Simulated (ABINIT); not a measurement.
Set up this calculation in ABINIT 10.8.3 (patched build), as the native input.

- Task: single point
- Functional: SCAN
- Potentials or basis: JTH PAW PBE v2.0
- Cutoff: 544 eV
- k mesh: 10 × 5 × 9
- Occupations: fermi-dirac, width 0.05 eV
- Spin: no spin polarisation
- Fine-grid cutoff: 1088.46 eV

The system is GaAs.

```
As Ga
1.0
     2.67506    0.00000    0.00000
     0.00000    5.26948    0.00000
     0.00000    0.00000    2.82210
As Ga
1 1
Direct
  0.00000 0.00000 0.00061
  0.00000 0.50000 0.64939
```

Measurements of this composition are mostly on another form, of space group No. 216.

One way to write it, as run:

run.abi

```
pp_dirpath "./"
pseudos "As.GGA_PBE-JTH.xml, Ga.GGA_PBE-JTH.xml"

acell 5.0551364361 9.9578702397 5.3329960963
rprim
     1.0000000000     0.0000000000     0.0000000000
     0.0000000000     1.0000000000     0.0000000000
     0.0000000000     0.0000000000     1.0000000000
ntypat 2
znucl 33 31
natom 2
typat 1 2
xred
     0.0000000000     0.0000000000     0.0006130000
     0.0000000000     0.5000000000     0.6493870000
chkprim 0
chksymtnons 0
tolsym 1.0e-6

ecut 544.227725 eV
pawecutdg 40.0

kptopt 1
ngkpt 10 5 9
nshiftk 1
shiftk 0.0 0.0 0.0

ixc -263267
usekden 1
pawxcdev 0

nband 18
occopt 3
tsmear 0.05 eV

nstep 100
tolvrs 1.0e-7

iomode 3
prtwf 0
prtden 0
prteig 0
prtebands 0
enunit 2
```

Potentials or basis: JTH PAW PBE v2.0.

Command:

```sh
$ abinit run.abi > log 2>&1
```

It gave:

```json
{
  "Pressure": "-3.4 GPa",
  "Largest force": "0.133 eV/Å",
  "Band gap on the k mesh": "none (metal or under the smearing width)",
  "Valence electrons inside the program's atomic spheres": "As 12.54; Ga 11.00"
}
```

Caveat: the PAW data sets were made with another functional, which shifts forces and pressure a little.

It took 3.1 min on 1 thread of Intel(R) Xeon(R) Platinum 8488C (Sapphire Rapids), with other jobs on the host, peak memory 0.16 GiB.
